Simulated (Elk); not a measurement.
Structure from Materials Project entry mp-1059552 (possibly hypothetical), not relaxed further.

A run on SmBi: DFT, PBE, all-electron APW+lo, Dirac cores, scalar-relativistic bands (Elk 11.2.3 with local patches). The input:

```
tasks
  0
  110
  115
  15

xctype
  20

rgkmax
  8.0

gmaxvr
  16.0

lmaxapw
  10

lmaxo
  7

lmaxi
  3

nrmtscf
  2.0

nempty
  8

epspot
  1e-06

epsengy
  1e-05

maxscl
  120

hmaxvr
  6.0

lradstp
  4

swidth
  0.001

reducebf
  0.5

spinpol
  .true.

tforce
  .true.

ptnucl
  .false.

sppath
  './'

avec
  7.92884295384 0.00000000000 0.00000000000
  0.00000000000 7.92884295384 0.00000000000
  0.00000000000 0.00000000000 6.53491293417

atoms
  2
  'Sm.in'
  1
  0.000000000000 0.000000000000 0.000000000000   0.000 0.000 -0.500
  'Bi.in'
  1
  0.500000000000 0.500000000000 0.500000000000   0.000 0.000 0.000

ngridk
  7 7 8
```

Sphere radii set in the species files: Bi 2.80, Sm 2.80 bohr.

Total energy and RMS change of the potential by loop (first and last loops):

```
loop         E (Ha)  RMS ΔV (Ha)
   1  -32010.528063            –
   2  -32071.416805     4.24e+01
   3  -32089.559843     3.89e+01
   4  -31955.510970     1.76e+01
   5  -31927.963116     7.05e+00
 113  -32011.481850     7.38e-04
 114  -32011.481512     9.35e-04
 115  -32011.482615     7.33e-04
 116  -32011.481411     7.06e-04
 117  -32011.482010     6.97e-04
 118  -32011.482100     5.02e-04
 119  -32011.481989     6.99e-04
 120  -32011.481874            –
```

Messages:

```
Warning(linengy): could not find 1 linearisation energies in s.c. loop 4
```

Is the run sound, and if not, why?

No. The loop stopped after 120 iterations without meeting its targets.

The Elk run behind this (2 atoms in its input) lasted 17 min of wall time on one thread (processor not recorded).
